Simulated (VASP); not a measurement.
A run of VASP 6.6.1 is set up as follows.

Contents of INCAR:

```
  PREC = Accurate
  ENCUT = 520
  EDIFF = 1E-7
  ISMEAR = 0
  SIGMA = 0.1
  LREAL = F
  LASPH = T
  NELM = 100
  ALGO = Fast
  ISIF = 2
  LWAVE = F
  LCHARG = F
  GGA = PS
  NBANDS = 25
```

Contents of KPOINTS:

```
regular mesh
0
Gamma
  10 10 6
```

File POSCAR:

```
CuO
1.0
    2.3726673498     -1.7338196878      0.0000000000
    2.3726673498      1.7338196878      0.0000000000
   -0.8612158880      0.0000000000      5.1244285538
Cu O
2 2
Direct
    0.0000000000      0.5000000000      0.0000000000
    0.5000000000      0.0000000000      0.5000000000
    0.5816000000      0.4184000000      0.2500000000
    0.4184000000      0.5816000000      0.7500000000
```

Potentials or basis: VASP PAW PBE potentials, release 64 (Cu, O).

Launch:

```bash
$ cat potpaw_PBE.64/Cu/POTCAR potpaw_PBE.64/O/POTCAR > POTCAR
$ mpirun -np 1 vasp_std > vasp.out
```

Task: Estimate the pressure.

Result: -8.3 GPa.

Task: What does it give for the band gap on the k mesh?

Result: None (metal or under the smearing width).

Forces on the atoms (eV/Å):
```
Cu   0.000  0.000  0.000
Cu   0.000  0.000  0.000
O    0.000  0.437  0.000
O    0.000 -0.437  0.000
```

Caveat: the PAW data sets were made with another functional, which shifts forces and pressure a little; the run has no spin polarisation; semilocal functionals often make such compounds metallic where correlation or magnetic order opens a gap, which also shifts bond lengths. With open d or f shells a metallic result of PBEsol can be an artefact of self-interaction; +U or a hybrid may open a gap.

The PBEsol single point behind this (4 atoms in its input) needed 1.7 min of wall time on one MPI rank of Intel Xeon Platinum 8559C (Emerald Rapids). The host was shared, so the time is rough.
